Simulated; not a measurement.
## CaPb3: band structure with LDA

CaPb3:

```
Pb Ca
1.0
     4.89100    0.00000    0.00000
     0.00000    4.89100    0.00000
     0.00000    0.00000    4.89100
Pb Ca
3 1
Direct
  0.50000 0.50000 0.00000
  0.50000 0.00000 0.50000
  0.00000 0.50000 0.50000
  0.00000 0.00000 0.00000
```

| Quantity | Value |
| --- | --- |
| Program | unnamed code |
| Task | band structure |
| Functional | LDA |
| Potentials or basis | all-electron LAPW, scalar-relativistic |
| Cutoff | 147 eV (chosen from the basis error) |
| Basis error allowed | 0.002 eV/atom |
| k mesh | 6 × 6 × 6 |
| Occupations | fermi-dirac, width 0.05 eV |
| Spin | no spin polarisation |

```yaml
Pressure: -2.5 GPa
Band_gap_along_the_path: none (metal or under the smearing width)
```

Levels at the corners of the path, in eV from the Fermi level:
| point | band 56 | band 57 | band 58 | band 59 | band 60 | band 61 | band 62 | band 63 |
| --- | --- | --- | --- | --- | --- | --- | --- | --- |
| Γ | -2.51 | -2.51 | -2.51 | 1.92 | 2.23 | 2.23 | 2.23 | 2.53 |
| X | -1.74 | -1.74 | -0.65 | -0.52 | 0.19 | 0.19 | 1.11 | 2.77 |
| M | -3.81 | -0.95 | -0.35 | -0.35 | 0.40 | 0.40 | 0.60 | 2.69 |
| Γ | -2.51 | -2.51 | -2.51 | 1.92 | 2.23 | 2.23 | 2.23 | 2.53 |
| R | -4.23 | -3.10 | -3.10 | -3.10 | 1.38 | 3.40 | 3.40 | 3.62 |
| X | -1.74 | -1.74 | -0.65 | -0.52 | 0.19 | 0.19 | 1.11 | 2.77 |

Run time: 70 s on 2 threads of Intel(R) Xeon(R) Processor @ 2.50GHz (Skylake/Cascade Lake), on a shared host, peak memory 0.44 GiB.

Caveat: spin-orbit coupling is left out, which moves the levels of the heavy elements.
